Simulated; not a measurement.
**LaP: equation of state with PBEsol**

Crystal: LaP.

```xyz
2
Lattice="0.0000 3.0125 3.0125 3.0125 0.0000 3.0125 3.0125 3.0125 0.0000" Properties=species:S:1:pos:R:3 pbc="T T T"
La    0.0000    0.0000    0.0000
P     3.0125    3.0125    3.0125
```

| Quantity | Value |
| --- | --- |
| Program | unnamed code |
| Task | equation of state |
| Functional | PBEsol |
| Potentials or basis | all-electron LAPW, scalar-relativistic |
| Basis error allowed | 0.0005 eV/atom |
| k mesh | 8 × 8 × 8 |
| Occupations | fermi-dirac, width 0.05 eV |
| Spin | no spin polarisation |

The equilibrium volume is 26.72 Å³/atom and the bulk modulus is 77 GPa. The pressure derivative of the bulk modulus is 3.8.

Energy against volume, from the lowest point:
| volume (Å³/atom) | energy (meV/atom) |
| --- | --- |
| 25.699 | 9.92 |
| 26.245 | 2.03 |
| 26.792 | 0.00 |
| 27.339 | 3.27 |
| 27.886 | 11.34 |
| 28.432 | 23.78 |
| 28.979 | 40.17 |

All runs of the series together: 24 s on 2 threads of Arm Neoverse V1, with other jobs on the host.

The run has no spin-orbit coupling, so splittings on La are missing.
